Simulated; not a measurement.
All cells below were computed with PBE (plane-wave PAW, no spin polarisation, atoms fixed as given).

**Question.** Rank them by band gap on the k mesh, smallest first (a metal counts as zero).
A.
TiPbO3 (420 eV, 7×4×7 mesh on the cell that ran, as a rule the primitive one, gaussian 0.0262 eV)
```
Pb Ti O
1.0
     3.97151    0.00000    0.00000
     0.00000    7.94303    0.00000
     0.00000    0.00000    3.97151
Pb Ti O
2 2 6
Direct
  0.00000 0.00000 0.00000
  0.00000 0.50000 0.00000
  0.50000 0.25000 0.50000
  0.50000 0.75000 0.50000
  0.00000 0.25000 0.50000
  0.00000 0.75000 0.50000
  0.50000 0.00000 0.50000
  0.50000 0.50000 0.50000
  0.50000 0.25000 0.00000
  0.50000 0.75000 0.00000
```
B.
CaZn2P2 (420 eV, 5×5×3 mesh on the cell that ran, as a rule the primitive one, fermi-dirac 0.1 eV)
```
Zn P Ca
1.0
     2.04827    3.37056   -0.10343
    -2.10070    3.40083   -0.05470
    -0.08250   -0.15456    7.02418
Zn P Ca
2 2 1
Direct
  0.29449 0.30537 0.62600
  0.64041 0.70133 0.37609
  0.32594 0.35094 0.28085
  0.67771 0.62453 0.71973
  0.05044 0.98621 0.00199
```
C.
BaGa2H2 (420 eV, 9×9×7 mesh on the cell that ran, as a rule the primitive one, fermi-dirac 0.1 eV)
Space group P-3m1 (No. 164). a = 4.526 Å, b = 4.526 Å, c = 4.896 Å, α = 90.00°, β = 90.00°, γ = 120.00°
```
atom  site  symmetry       x       y       z
   H    2d       3m.  0.6667  0.3333  0.1232
  Ba    1a      -3m.  0.0000  0.0000  0.0000
  Ga    2d       3m.  0.6667  0.3333  0.4680
```

**Answer.** C (metal), B (0.35 eV), A (1.66 eV).

Origins: CaZn2P2, a strained cell with displaced atoms; TiPbO3, a database entry at a rescaled volume; BaGa2H2, a database entry at a rescaled volume. Caveats for one or more cells: an odd or shifted mesh can miss the band edges, so this level's true gap may be smaller; no spin-orbit coupling, which can shift this gap by tenths of an eV.

Run times: 3 timed runs behind this (inputs of 5 to 10 atoms) took 41 to 51 s of wall time each, on 1 to 2 threads (processor not recorded). The program was a development build.
